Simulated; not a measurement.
The calculation used an electronic-structure code, DFT PBE, scalar-relativistic, plane waves, PAW. All cells share a 420 eV cutoff and Γ-centred k meshes spaced at most 0.3 Å⁻¹ (0.19 for metals, 2π included).

These are static lattice energies at zero pressure. The comparison covers the computed candidates alone. The k mesh leaves about 4 meV/atom of noise in metals. Spin–orbit coupling is left out. No run is spin-polarised.

5 distinct structures were compared, and 2 of them are shown here.

(1) Order these relaxed structures of PIr₂ by energy, lowest first, with the energy over the lowest of them.
A.

Space group Fm-3m (No. 225). a = 5.586 Å, b = 5.586 Å, c = 5.586 Å, α = 90.00°, β = 90.00°, γ = 90.00°
| atom | site | symmetry | x | y | z |
| --- | --- | --- | --- | --- | --- |
| P | 4a | m-3m | 0.0000 | 0.0000 | 0.0000 |
| Ir | 8c | -43m | 0.2500 | 0.7500 | 0.7500 |

B.

Space group Pnnm (No. 58). a = 3.730 Å, b = 6.410 Å, c = 3.727 Å, α = 90.00°, β = 90.00°, γ = 90.00°
```json
{"atom": "P", "site": "2a", "symmetry": "..2/m", "x": "0.0000", "y": "0.0000", "z": "0.0000"}
{"atom": "Ir", "site": "4g", "symmetry": "..m", "x": "0.2488", "y": "0.3330", "z": "0.0000"}
```

Answers

(1) A (0 meV/atom), B (198 meV/atom).

Timing: 9 of the runs behind this (PBE cell relaxation) needed 5.2 s to 6.3 min of wall time each (median 46 s), on 1 to 2 threads of various Arm Neoverse and Intel Xeon processors (where recorded). Some hosts were shared, and the program was a development build.
